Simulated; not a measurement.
# TiRu: strain energy, fitted

TiRu, Pm-3m, a = 3.066 Å. The structure is a COD entry; whether it is the stable form wasn't checked. The program: r2SCAN, PAW, 500 eV, Γ-centred 14×14×14 mesh on 2 atoms, Gaussian smearing 0.10 eV; no spin polarisation. Series: biaxial strain in the a-b plane, c and atoms relaxed; x is the strain in per cent. y is the free energy over the unstrained cell, V0 = 14.413 Å³/atom.

| x (%) | y (meV/atom) |
| --- | --- |
| -3.0 | ? |
| -2.0 | 19.19 |
| -1.0 | 4.69 |
| 0.0 | 0.00 |
| 1.0 | 4.45 |
| 2.0 | 17.38 |
| 3.0 | 38.35 |

Task: Fit y = c2 x² + c3 x³ to the other rows, turn c2 into a modulus, and predict the missing energy.

Result: Least squares on the rows shown. y = 4.5790 x² − 0.10707 x³. In eV per unit strain² c2 is 45.79; M is the biaxial modulus (E = M V0 ε²): 45.79 × 160.2 / (14.413) = 509 GPa. At x = -3.0 the fit asked for gives 44.10 meV/atom. The run gave 43.94 meV/atom, so the fit is 0.16 meV/atom too high, 0.36 % of the span of the series, against an rms of 0.04 meV/atom on the fitted rows. The row lies outside the fitted range. With a term in x⁴ added, a fit to the same known rows predicts 44.44 meV/atom, further off still.

Wall time of the runs with 2 atoms in the input, where recorded: r2SCAN single point, 9.9 s; r2SCAN cell relaxation (6 runs), 72 to 84 s each. They ran on one thread (processor not recorded). This isn't a like-for-like benchmark. The program was a development build.
